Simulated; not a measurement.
**Relaxing Y2C**

Theory: DFT PBE, scalar-relativistic, plane waves, PAW. Settings: 420 eV cutoff, 12×12×2 k-mesh, Gaussian smearing of 0.10 eV, no spin polarisation.

What was changed: biaxial strain in the a-b plane, c and atoms relaxed: -6.0 %.

Input:

```yaml
crystal:
  lattice:
    - [3.3906073264, 0.0, 0.0]
    - [-1.6953036632, 2.9363520789, 0.0]
    - [0.0, 0.0, 19.080766265]
  atoms:
    - { symbol: "Y", position: [0.0, 0.0, 0.7398870158] }
    - { symbol: "Y", position: [0.3333333333, 0.6666666667, 0.9267796509] }
    - { symbol: "Y", position: [0.6666666667, 0.3333333333, 0.0732203491] }
    - { symbol: "Y", position: [0.0, 0.0, 0.2601129842] }
    - { symbol: "Y", position: [0.3333333333, 0.6666666667, 0.4065536824] }
    - { symbol: "Y", position: [0.6666666667, 0.3333333333, 0.5934463176] }
    - { symbol: C, position: [0.0, 0.0, 0.0] }
    - { symbol: C, position: [0.6666666667, 0.3333333333, 0.3333333333] }
    - { symbol: C, position: [0.3333333333, 0.6666666667, 0.6666666667] }
basis:
  ecutwfc: 420
kpoints:
  mp_grid: { grid: [12, 12, 2] }
hamiltonian:
  xc: pbe
scf:
  occupations: { method: gaussian, width: 0.1 }
output:
  forces: true
  stress: true
  eigenvalues: true
relax:
  adjacent_minimum: "off"
  f_tol: 0.008
  max_steps: 40
  cell: { stress_tol: 0.05, fix: [a, b, gamma] }
```

F is the free energy. Steps run on the plane waves of an earlier cell, but the last one, and at times one on the way, on a freshly chosen basis, so a repeated geometry can differ a little in energy. The held parts of the cell keep their stress, so P needn't end at zero.

At step 2 the energy rises: a step can overshoot before the optimiser corrects it.

Steps:

```
step F − F(1) (eV) largest force component (eV/Å) V (Å³/atom) P (GPa)
   1         0.0000                           0.196       21.108     7.43
   2         0.0571                           0.515       20.457    11.36
   3        -0.0140                           0.009       20.902     8.53
   4        -0.0140                           0.003       20.901     8.57
   5        -0.0132                           0.003       20.901     8.56
```

Relaxed structure:

```cif
data_structure
_symmetry_space_group_name_H-M 'P 1'
_symmetry_Int_Tables_number 1
_cell_length_a 3.3906
_cell_length_b 3.3906
_cell_length_c 18.8937
_cell_angle_alpha 90.000
_cell_angle_beta 90.000
_cell_angle_gamma 120.000
_cell_volume 188.11
loop_
_atom_site_label
_atom_site_type_symbol
_atom_site_fract_x
_atom_site_fract_y
_atom_site_fract_z
_atom_site_occupancy
Y1 Y 0.00000 0.00000 0.73988 1
Y2 Y 0.33333 0.66667 0.92678 1
Y3 Y 0.66667 0.33333 0.07322 1
Y4 Y 0.00000 0.00000 0.26012 1
Y5 Y 0.33333 0.66667 0.40655 1
Y6 Y 0.66667 0.33333 0.59345 1
C1 C 0.00000 0.00000 0.00000 1
C2 C 0.66667 0.33333 0.33333 1
C3 C 0.33333 0.66667 0.66667 1
```

It takes space group R-3m (No. 166, trigonal). The conventional cell has a = 3.391 Å, b = 3.391 Å, c = 18.894 Å, α = 90.00°, β = 90.00°, γ = 120.00°. Around Y (site symmetry 3m) lie 3 C at 2.40 Å. C (site symmetry -3m) has 6 Y at 2.40 Å as nearest neighbours.

The run converged. The run took about 2.5 core-minutes.